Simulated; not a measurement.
CuAu: the effect of functional

Crystal: CuAu.

```
Au Cu
1.0
     1.43337    0.82756    4.22760
    -1.43337    0.82756    4.22760
     0.00000   -1.65511    4.22760
Au Cu
1 1
Direct
  0.00000 0.00000 0.00000
  0.50000 0.50000 0.50000
```

The cell comes from a database or a generator and needn't be the stable form of this composition.

The cell isn't the ideal one: volume scaled by 0.98.

Alike in all runs:

```yaml
Program: an electronic-structure code
Task: single point
Potentials_or_basis: all-electron LAPW, scalar-relativistic
Cutoff: 278 eV (chosen from the basis error)
Basis_error_allowed: 0.001 eV/atom
k_mesh: 11 × 11 × 11
Occupations: fermi-dirac, width 0.05 eV
Spin: no spin polarisation
```

```tsv
functional	pressure (GPa)
LDA	-10.4
PBEsol	?
r2SCAN	-2.0
```

What does the run with functional PBEsol give?

Pressure -5.5 GPa.

Time and hardware: 3 timed runs behind this (inputs of 2 atoms) took 57 to 85 s of wall time each, on one thread of Intel Xeon at 2.7 GHz. The hosts were shared with other jobs. The program was a development build.
